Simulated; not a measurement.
In5AgS8: Coordination and 33S quadrupole coupling

Cell: a computed structure from the Materials Project (it need not be an observed phase), atoms as given.

Space group F-43m (No. 216); a = 10.8840 Å.

| site | Wyckoff | site symmetry | x | y | z |
| --- | --- | --- | --- | --- | --- |
| In1 | 4a | -43m | 0.0000 | 0.0000 | 0.0000 |
| In2 | 16e | .3m | 0.3810 | 0.3810 | 0.6190 |
| Ag | 4c | -43m | 0.7500 | 0.2500 | 0.7500 |
| S7 | 16e | .3m | 0.3823 | 0.6177 | 0.6177 |
| S11 | 16e | .3m | 0.1339 | 0.6339 | 0.3661 |

One atom of each set is listed; the run and its k-mesh use a cell of 14 atoms with edges of 7.70, 7.70, 7.70 Å.

Computed with an electronic-structure code: DFT, r2SCAN, plane waves and PAW, scalar-relativistic, 500 eV cutoff, Γ-centred 5×5×5 k-points, Fermi–Dirac smearing 0.05 eV.

Q(33S) = -69.40 mb.

(1) Order the S environments from the weakest to the strongest quadrupole coupling.
A. S7: 1 Ag at 2.49 Å, 3 In at 2.58 Å
B. S11: 4 In at 2.52–2.70 Å

Answers

(1) A (0.986 MHz, η = 0.00), B (13.5 MHz, η = 0.00).

An axis of threefold or higher order runs through S7 and S11, so V_zz lies along it and η is zero. Like point charges on the first shell alone (each adding as 1/d³) would put S7 above S11: the kind of neighbour, the covalent part of each bond and the atoms beyond the first shell count as well.

Without spin–orbit coupling (the program notes it for Ag and In) the gradients can shift by some per cent, and by up to a factor of two, as the program warns. With a gap of 0.5 eV on this mesh, small gradients can still move by 0.1 × 10²¹ V/m² or more as the k-mesh gets denser.

The run behind this (14 atoms in its input) took 62 s of wall time on one thread of Arm Neoverse V2. Launch command: `dft run input.yaml --threads 1 --pin off --max-ram 2560MiB --backend cpu --events-out ev --progress --plain --runs-dir out`. The host was shared, so the time is rough. The program was a development build.
